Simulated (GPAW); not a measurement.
Crystal: GaN.

```
Ga N
1.0
     3.18000    0.00000    0.00000
    -1.59000    2.75396    0.00000
     0.00000    0.00000    5.16600
Ga N
2 2
Direct
  0.66667 0.33333 0.50000
  0.33333 0.66667 0.00000
  0.66667 0.33333 0.87500
  0.33333 0.66667 0.37500
```

- Program: GPAW 26.7.0
- Task: relaxation of cell and atoms
- Functional: revPBE
- Dispersion: D4
- Potentials or basis: the program's PAW data sets (release 1.2.1) made for this functional
- Cutoff: 800 eV
- Basis: pw
- k mesh: 7 × 7 × 4
- Occupations: fermi-dirac, width 0.05 eV
- Spin: no spin polarisation

At the start: pressure 6.7 GPa; volume 11.31 Å³/atom.

Task: Where does the relaxation end?

Result: Over 6 steps the energy falls by 9.1 meV/atom and the volume is 11.67 Å³/atom (+3.2 %); space group P6_3mc (No. 186, to 0.05 Å).

Step by step:
```csv
step,energy change (eV),largest force (eV/Å),pressure (GPa),volume (Å³)
1,0.0000,0.1742,6.74,45.24
2,-0.0113,0.0798,5.56,45.47
3,-0.0334,0.1156,1.26,46.39
4,-0.0354,0.0884,0.42,46.58
5,-0.0365,0.0260,-0.07,46.69
6,-0.0365,0.0041,-0.04,46.68
```

Final structure:
```yaml
crystal:
  lattice:
    - [3.21181, 0.00000, 0.00000]
    - [-1.60590, 2.78151, 0.00000]
    - [0.00000, 0.00000, 5.22522]
  atoms:
    - { symbol: Ga, position: [0.66667, 0.33333, 0.49908] }
    - { symbol: Ga, position: [0.33333, 0.66667, 0.99908] }
    - { symbol: N, position: [0.66667, 0.33333, 0.87592] }
    - { symbol: N, position: [0.33333, 0.66667, 0.37590] }
```

Caveat: the data sets keep Ga 3d, Li 1s and Be 1s frozen, and some such compounds lay over 1.5 % in volume off other programs; the real-space grid changes only in steps as the cell moves.

Timing: the revPBE+D4 cell relaxation behind this (4 atoms in its input) needed 4 min (wall time) on one thread of Arm Neoverse V1. The host was shared with other jobs, which can slow a run.
